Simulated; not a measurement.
**SrOsO3 (Pm-3m): equation of state with a fit, by script**

Where is the equilibrium volume of SrOsO3 (Pm-3m), and how stiff is it? Aim: an equation of state with a fit, for SrOsO3 (Pm-3m), run from a script.

Program: an electronic-structure code, driven from Python. Level of theory: DFT PBEsol, plane waves, PAW. These are calculated values, not measurements.

### 1 The system

The structure is cubic, space group Pm-3m (No. 221). Conventional cell: a = 3.992 Å, b = 3.992 Å, c = 3.992 Å, α = 90.00°, β = 90.00°, γ = 90.00°. Sr (site symmetry m-3m) has 12 O at 2.82 Å in its first shell of neighbours. Around Os (site symmetry m-3m) lie 6 O at 2.00 Å. O (site symmetry 4/mmm) has 2 Os at 2.00 Å and 4 Sr at 2.82 Å in its first shell of neighbours.

No structure file is read: the coordinates are typed or built in the script.

### 2 Script

eos.py reads:

```python
'''Equation of state of SrOsO3.'''

import dft as az
from ase.eos import EquationOfState
from ase.units import GPa
import numpy as np

vectors0 = np.array([
    [3.992358, 0.0, 0.0],
    [0.0, 3.992358, 0.0],
    [0.0, 0.0, 3.992358],
])
sites = [
    ('Sr', (0.0, 0.0, 0.0)),
    ('Os', (0.5, 0.5, 0.5)),
    ('O', (0.5, 0.5, 0.0)),
    ('O', (0.5, 0.0, 0.5)),
    ('O', (0.0, 0.5, 0.5)),
]


def on_lattice(cell):
    crystal = az.Crystal(lattice=az.Lattice.of(cell))
    for symbol, position in sites:
        crystal = crystal.atom(symbol, position)
    return crystal


def main() -> None:
    # scale the volume, keep shape and fractions
    volumes, energies = [], []
    for scale in np.linspace(0.94, 1.06, 7):
        cell = vectors0 * scale ** (1 / 3)
        setup = (
            on_lattice(cell).calculation()
            .functional('pbesol')
            .occupations('Gaussian', width=100 * az.meV)  # smearing steadies the SCF of a metal
            .basis(500)
            .kpoints(6, 6, 6)
        )
        report = setup.run().report
        volumes.append(abs(np.linalg.det(cell)) / len(sites))
        energies.append(report['free_energy_ev'] / len(sites))
        print(f'V = {volumes[-1]:8.4f} A^3/atom  F = {energies[-1]:.5f} eV/atom')

    eos = EquationOfState(volumes, energies, eos='vinet')
    v0, e0, bulk = eos.fit()
    print(f'V0 = {v0:.4f} A^3/atom, E0 = {e0:.5f} eV/atom, B = {bulk / GPa:.1f} GPa')
    eos.plot('eos.png')


if __name__ == '__main__':
    main()
```

### 3 The calls as engine input

The package turns the script's settings into the engine's input (first run):

```yaml
crystal:
  lattice:
    - [3.9108584378194418, 0.0, 0.0]
    - [0.0, 3.9108584378194418, 0.0]
    - [0.0, 0.0, 3.9108584378194418]
  atoms:
    - { symbol: Sr, position: [0.0, 0.0, 0.0] }
    - { symbol: Os, position: [0.5, 0.5, 0.5] }
    - { symbol: O, position: [0.5, 0.5, 0.0] }
    - { symbol: O, position: [0.5, 0.0, 0.5] }
    - { symbol: O, position: [0.0, 0.5, 0.5] }
basis:
  ecutwfc: 500.0
kpoints:
  mp_grid:
    grid: [6, 6, 6]
hamiltonian:
  xc: pbesol
scf:
  occupations:
    method: gaussian
    width: 0.1
```

### 4 Launch

Started as:

```
python eos.py
```

The program printed:

```text
V =  11.9632 A^3/atom  F = -3285.39192 eV/atom
V =  12.2177 A^3/atom  F = -3285.39257 eV/atom
V =  12.4722 A^3/atom  F = -3285.38651 eV/atom
V =  12.7268 A^3/atom  F = -3285.37450 eV/atom
V =  12.9813 A^3/atom  F = -3285.35719 eV/atom
V =  13.2358 A^3/atom  F = -3285.33520 eV/atom
V =  13.4904 A^3/atom  F = -3285.30904 eV/atom
V0 = 12.1124 A^3/atom, E0 = -3285.39316 eV/atom, B = 210.5 GPa
```

It took 18 s on 1 thread of Arm Neoverse V1, shared host; peak memory 0.41 GiB.

### 5 Inputs of later runs

The engine's inputs for some of the other runs:

Run 2, against run 1:

```diff
@@ -3,3 +3,3 @@
-    - [3.9108584378194418, 0.0, 0.0]
-    - [0.0, 3.9108584378194418, 0.0]
-    - [0.0, 0.0, 3.9108584378194418]
+    - [3.9384006018599385, 0.0, 0.0]
+    - [0.0, 3.9384006018599385, 0.0]
+    - [0.0, 0.0, 3.9384006018599385]
```

Run 4, against run 1:

```diff
@@ -3,3 +3,3 @@
-    - [3.9108584378194418, 0.0, 0.0]
-    - [0.0, 3.9108584378194418, 0.0]
-    - [0.0, 0.0, 3.9108584378194418]
+    - [3.992358, 0.0, 0.0]
+    - [0.0, 3.992358, 0.0]
+    - [0.0, 0.0, 3.992358]
```

Run 6, against run 1:

```diff
@@ -3,3 +3,3 @@
-    - [3.9108584378194418, 0.0, 0.0]
-    - [0.0, 3.9108584378194418, 0.0]
-    - [0.0, 0.0, 3.9108584378194418]
+    - [4.044895051116715, 0.0, 0.0]
+    - [0.0, 4.044895051116715, 0.0]
+    - [0.0, 0.0, 4.044895051116715]
```

### 6 Run by run

One row for each of the 7 runs:

```csv
run,volume (Å³/atom),energy from run 2 (meV/atom),SCF cycles,CPU time (s)
1,11.963,0.64,7,2.2
2,12.218,0.00,7,2
3,12.472,6.06,7,2.1
4,12.727,18.07,7,2.1
5,12.981,35.38,7,2.1
6,13.236,57.37,7,2.1
7,13.490,83.53,7,2.2
```

Energies are free energies F = E - TS of the smeared occupations. 

### 7 Summary of results

```
                      quantity           value
                 runs compared               7
               range of energy  83.53 meV/atom
lowest point, volume (Å³/atom)          12.218
      equilibrium volume (fit)   12.11 Å³/atom
            bulk modulus (fit)         211 GPa
```

A third-order Birch-Murnaghan fit through the 7 points (the script's own form differs a little) has its minimum at 12.11 Å³ an atom, 4.8 % below the typed cell, with a bulk modulus of 211 GPa and dB/dP = 4.7. From that minimum the energy rises by 1.2 meV an atom on the compressed side and 84.1 meV on the expanded side. The window is off centre, so dB/dP is rough. What to keep in mind:
- No spin polarisation was allowed.
- For a metal this k-point mesh is coarse: on a finer one energies can move by several to tens of meV an atom and pressures by half a GPa or more, differences at one mesh by less.
- Spin-orbit coupling, which matters for elements this heavy, is left out.
- The structure comes from a database of computed cells and needn't be a stable or known phase.
